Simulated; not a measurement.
Be on a Ga site in GaAs

Method: DFT LDA, scalar-relativistic, plane waves, PAW. (420 eV cutoff, 2×2×2 k-mesh, Gaussian smearing of 0.02 eV, collinear spin in charge 0 alone)

Host crystal, relaxed:

```
CELL_PARAMETERS angstrom
0.00000 2.80169 2.80169
2.80169 0.00000 2.80169
2.80169 2.80169 0.00000
ATOMIC_POSITIONS crystal
Ga 0.00000 0.00000 0.00000
As 0.75000 0.75000 0.75000
```

Supercell of 54 atoms, rows in host cell vectors: 0 0 -3; 0 3 -3; 3 0 -3. Atoms relax at the host's cell from a start displaced at random by 0.06 Å near the defect, so other minima may exist. The cell is small, so energies carry finite-size errors of tenths of an eV. The host's Kohn–Sham gap is 0.49 eV. Charged cells are corrected for image charges with the computed static dielectric tensor (mean 15.8) and aligned with the host's potential at far atoms (alignment terms reach 0.12 eV). No band-filling term is added, and the Fermi level counts from the host's valence band top.

Starting moments were lost in some runs.

Defect: Be on a Ga site at (0.000, 0.000, 0.000) of the host cell.

Q: Does the neutral defect carry a moment, and how do its surroundings relax?

A: It adds no moment. The nearest neighbours before are 4 As at 2.43 Å; after relaxation the atoms near the site are 2 As at 2.26 Å, 2 As at 2.27 Å; the largest move is 0.16 Å.

Q: Charges 0, -1 were computed. Which is stable where in the gap?

A: Among the charges computed the stable one is 0 at the valence band top, changing to -1 at 0.05 eV. In charge 0 the cell has partly filled bands: a level of the defect may be part filled, the carrier may sit in the host's bands, or levels may cross between the k points, so transitions that involve it are doubtful. Levels between neighbouring charges: (0/-1) 0.05 eV.

Cost: 3 runs of about 3.2 core-hours in all, on Intel Xeon Processor @ 2.50GHz (Skylake/Cascade Lake) (shared hosts).